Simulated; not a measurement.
C: the effect of exact exchange

The system is C.

```xyz
2
Lattice="0.0000 1.7834 1.7834 1.7834 0.0000 1.7834 1.7834 1.7834 0.0000" Properties=species:S:1:pos:R:3 pbc="T T T"
C     1.5249    1.7105    1.5709
C     2.9336    2.7480    2.8876
```

This isn't the form of C at room conditions, which is graphite.

The cell isn't the ideal one: all atoms moved at random, sigma 0.25 Å a component.

Alike in all runs:

```yaml
Program: an electronic-structure code
Task: single point
Functional: HSE06 form with a typed share of exact exchange
Potentials_or_basis: built-in PAW
Cutoff: "420 eV (not typed: the program's choice for these potentials)"
k_mesh: 7 × 7 × 7
Occupations: fermi-dirac, width 0.05 eV
Spin: no spin polarisation
```

| exact exchange | pressure (GPa) | largest force (eV/Å) |
| --- | --- | --- |
| 0.05 | 87.2 | 15.65 |
| 0.1 | 85.7 | 15.59 |
| 0.15 | ? | ? |
| 0.2 | 82.7 | 15.41 |
| 0.25 | 81.2 | 15.38 |
| 0.3 | 79.5 | 15.39 |

Problem. What does the run with exact exchange 0.15 give?

Solution. Pressure 84.2 GPa; largest force 15.50 eV/Å.

Worked out: A straight line through the other rows of the pressure, of slope -30.6 GPa per unit of exact exchange, gives 84.2 GPa, against the run's 84.2. A parabola through the other rows of the largest force, of slope -1.38 eV/Å per unit of exact exchange there, gives 15.48 eV/Å, against the run's 15.50.

Caveats: all runs use coarse meshes; the pressure on the cell as given is tens of GPa; the PAW data sets come from PBE, with cores solved anew for the run's functional, which leaves a small shift of forces and pressure; forces of over 1 eV/Å show positions far from the minimum, so gaps and moduli don't describe the material at rest; the thresholds are loose for stress.

Cost: 6 timed runs behind this (inputs of 2 atoms) took 13 to 15 s of wall time each (median 14 s), on 2 threads of Arm Neoverse V1. Launch command: `dft run input.yaml --threads 2 --pin off --max-ram 5632MiB --backend cpu --events-out ev --progress --plain --runs-dir out`. The hosts were shared with other jobs. The program was a development build.
